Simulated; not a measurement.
**What is wrong with this input? (TiO)**

Someone meant to compute TiO with PBEsol, plane waves and PAW and wrote this input.

```yaml
crystal:
  lattice:
    - [3.0309987015, 0.0, 0.0]
    - [-1.5154993507, 2.6249218743, 0.0]
    - [0.0, 0.0, 3.2377]
  atoms:
    - { symbol: Ti, position: [0.6666666667, 0.3333333333, 0.0] }
    - { symbol: O, position: [0.0, 0.0, 0.5] }
basis:
  ecutwfc: 110
kpoints:
  mp_grid: { grid: [18, 18, 14] }
hamiltonian:
  xc: pbesol
scf:
  occupations: { method: gaussian, width: 0.1 }
  max_iter: 75
output:
  forces: true
  stress: true
  eigenvalues: true
```

Command:

```bash
dft run input.yaml --threads 1 --pin off --max-ram 2560MiB --backend cpu --events-out ev --progress --plain --runs-dir out
```

From the log (HF is the Harris–Foulkes energy, dr2 the density residual in eV):

```text
Basis set: ecut = 110 eV, 71 PW (Γ), exchange–correlation on 24×24×24 points (8 copies of the dense FFT grid, shifted against one another)
Bands: 13, of which v1, the nominal top of the filled ones, is band 9 counted from 1 (8 counted from 0)
Symmetry: 12 space group operations
Space group: P-6m2 (ITA 187), of the structure as read, at distance tolerance 3.0e-5 Å
k-points: 296 of 4536 (time reversal used)
PAW frozen core: Ti, regenerated for the run's functional, and the local potential with it (the file was generated under x = pbe(κ = 0.804, μ = 0.2195), c = pbe(β = 0.0667))
PAW frozen core: O, regenerated for the run's functional, and the local potential with it (the file was generated under x = pbe(κ = 0.804, μ = 0.2195), c = pbe(β = 0.0667))
Initial density: superposition of atomic densities, corrected by the library's trained network
SCF iter   1: HF=-2959.448022 eV  Δρ=5.47e-1  dr2=4.79e1
SCF iter   2: HF=-2939.283873 eV  Δρ=3.16e-1  dr2=1.59e1
SCF iter   3: HF=-2929.359345 eV  Δρ=1.09e-2  dr2=1.39e-2
SCF iter   4: HF=-2929.390385 eV  Δρ=1.98e-3  dr2=5.55e-4
SCF iter   5: HF=-2929.390947 eV  Δρ=2.69e-4  dr2=1.60e-5
SCF iter   6: HF=-2929.385013 eV  Δρ=1.31e-4  dr2=4.10e-6
SCF iter   7: HF=-2929.385012 eV  Δρ=4.26e-5  dr2=3.04e-7
SCF iter   8: F=-2929.385012 eV  HF=-2929.385012 eV  Δρ=1.16e-5  dr2=1.92e-8
SCF 1 converged in 8 iterations: F = -2929.385012 eV  dr2 = 1.92e-8
SCF converged after 8 iterations
Free energy (F): -2929.385012 eV
E sigma→0 (E₀):  -2929.383065 eV
Entropy (-TS):   -0.003893 eV (-1.947 meV/atom)
Fermi energy:    14.180466 eV
--- Forces (eV/Å), atoms counted from 1 ---
  atom   1  Ti     0.00000000    -0.00000000     0.00000000
  atom   2  O      0.00000000    -0.00000000     0.00000000
--- Stress (GPa, compression-positive) ---
       24.786094      -0.000000       0.000000
       -0.000000      24.786094       0.000000
        0.000000       0.000000     102.918952
  P = ⅓ Tr σ = 50.8304 GPa (508.304 kbar)
```

**Question.** The run finished without an error. What is wrong all the same?

**Answer.** The fault is a cutoff far under the potentials' need. The plane waves can't represent the pseudo-wavefunctions. The cure is the recommended cutoff.

Fix (which also takes the iteration limit of the reference run):

```diff
 basis:
-  ecutwfc: 110
+  ecutwfc: 420
 scf:
-  max_iter: 75
```

The mended run converges, with no gap, a pressure of -40.40 GPa. The faulty run's energy lay 53.40 eV per atom higher.

The mended run took 12 s on 1 thread of Intel(R) Xeon(R) Platinum 8259CL CPU @ 2.50GHz (Skylake/Cascade Lake), with other jobs on the host, peak memory 0.48 GiB.

This form isn't the usual stable structure of the compound.